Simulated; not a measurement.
# Settings compared: PaO2

input.yaml:

```yaml
crystal:
  lattice:
    - [0.0, 2.742238, 2.742238]
    - [2.742238, 0.0, 2.742238]
    - [2.742238, 2.742238, 0.0]
  atoms:
    - { symbol: Pa, position: [0.0, 0.0, 0.0] }
    - { symbol: O, position: [0.25, 0.25, 0.25] }
    - { symbol: O, position: [0.75, 0.75, 0.75] }
  symmetry: { tolerance: 0.0003 }
kpoints:
  mp_grid: { grid: [6, 6, 6], shift: [0, 0, 0] }
magnetization:
  spin_polarized: false
scf:
  occupations: { method: fermi_dirac, width: 0.0155 }
hamiltonian:
  pseudopotentials: { kind: paw }
  xc: pbe
basis:
  ecutwfc: 420
output:
  forces: true
  stress: true
  eigenvalues: true
```

Launch command:

```bash
dft run input.yaml --threads 1 --pin off --max-ram 2560MiB --backend cpu --events-out ev --progress --plain --runs-dir out
```

Origin of the cell: a database entry, scaled a little.

Output of this run (shortened):

```
band count auto-derived: 22 (N_el = 25.0; filled up to band 13; 17 by the electrons, moments and atoms)
Pseudopotentials: kind: paw
Pseudopotential: Pa, paw, valence charge 13, recommended cutoff 420 eV (normal), Pa.paw
Pseudopotential: O, paw, valence charge 6, recommended cutoff 420 eV (normal), O.paw
Functional definition: PBE
  exchange = pbe_x(kappa = kappa, mu = beta*pi^2/3)
  correlation = pbe_c(beta = beta)
Crystal: 3 atoms, lattice volume = 41.243 Å³
Basis set: ecut = 420 eV, 821 PW (Γ), exchange–correlation on 54×54×54 points (8 copies of the dense FFT grid, shifted against one another)
Bands: 22, of which v1, the nominal top of the filled ones, is band 13 counted from 1 (12 counted from 0)
Symmetry: 48 space group operations
Space group: Fm-3m (ITA 225), of the structure as read, at distance tolerance 1.0e-3 Å
[… 5 lines left out …]
Initial density: superposition of atomic densities (neutral atoms: chi_scale 0, normalization atom), corrected by the library's trained network
Functional: x = pbe(κ = 0.804, μ = 0.219515), c = pbe(β = 0.066725)
SCF iter   1: F=—  HF=-14788.393405 eV  Δρ=8.53e-3  dr2=8.18e-3
SCF iter   2: F=—  HF=-14788.400485 eV  Δρ=4.37e-3  dr2=1.87e-3  defer=32
SCF iter   3: F=—  HF=-14788.402865 eV  Δρ=4.13e-4  dr2=4.28e-5  defer=32
SCF iter   4: F=—  HF=-14788.402819 eV  Δρ=5.95e-5  dr2=8.75e-7  defer=32
SCF iter   5: F=-14788.402819 eV  HF=-14788.402819 eV  Δρ=9.07e-6  dr2=1.50e-8  defer=32
SCF iter   6: F=-14788.402819 eV  HF=-14788.402819 eV  Δρ=1.19e-6  dr2=2.33e-10
SCF 1 converged in 6 iterations: F = -14788.402819 eV  dr2 = 2.33e-10
SCF converged after 6 iterations
Free energy (F): -14788.402819 eV
Harris-Foulkes:  -14788.402819 eV  (|F-HF|=5.82e-11)
Internal energy: -14788.400661 eV  (E = F + TS)
E sigma→0 (E₀):  -14788.401740 eV
Entropy (-TS):   -0.002158 eV (-0.719 meV/atom)
Fermi energy:    16.166138 eV
--- Per-component energies (eV) ---
  E_band       = 53.097870
  E_kinetic    = 599.974643
  E_local      = -973.740086  (includes V_loc(G=0)·N_el)
  E_nonlocal   = 288.327412
  E_hartree    = 340.478221
  E_xc         = -383.189143
  E_vxc        = -367.142223  (∫ρ·V_xc dr)
  E_paw        = -12778.256361  (= ΣΔE_a)
  E_vpaw       = -175.283400  (= ΣTr[D̂ρ^β])
  E_aug_tail   = 0.004873  (compensation charges beyond the density's cutoff)
  E_ewald      = -1882.000220
  E_smearing   = -0.002158  (= −TS)
  Σ components = -14788.402819   (vs F -14788.402819, Δ=0.00e0)
--- Forces (eV/Å), atoms counted from 1 ---
  atom   1  Pa    -0.000000     0.000000     0.000000
  atom   2  O      0.000000     0.000000     0.000000
  atom   3  O     -0.000000    -0.000000    -0.000000
  max |Σ_I F_I| component: 2.78e-17 eV/Å
--- Stress (GPa, compression-positive) ---
       -3.124387      -0.000000       0.000000
        0.000000      -3.124387      -0.000000
       -0.000000       0.000000      -3.124387
  P = ⅓ Tr σ = -3.1244 GPa (-31.244 kbar)
```

The same input was run again with these changes:

1. `scf.initial_density.chi_scale` default → 0.0; `hamiltonian.hubbard` default → { sites: [{ species: Pa, l: f, u_eff: 2.0 }], double_counting: amf }
2. `scf.mixing.preconditioner` default → ldos; `basis.ecutwfc` 420 → "51.4 Ry"
3. `hamiltonian.hubbard` default → { sites: [{ species: Pa, l: f, u_eff: 8.0 }], double_counting: fll }; `basis.ecutwfc` 420 → "450 eV"

| run | end | SCF iterations | P (GPa) | max force component (eV/Å) | moment (μB) | ΔE(σ→0) (meV/atom) |
| --- | --- | --- | --- | --- | --- | --- |
| base | converged | 6 | -3.12 | 0.000 | – | 0 |
| 1 | converged | 11 | -2.98 | 0.000 | – | – |
| 2 | converged | 6 | -3.17 | 0.000 | – | -4.61 |
| 3 | converged | 12 | 3.16 | 0.000 | – | – |

Energies are compared only where functional, datasets, charge and starting cell are the same.

Caveats of the base run: no moments, though an odd count or open d shells may carry them; no spin-orbit coupling, though heavy elements are present; the k mesh is coarse if the cell is a metal.

The base run took 0.95 s of wall time on 1 CPU thread(s) of a shared host, from the program's own first density.
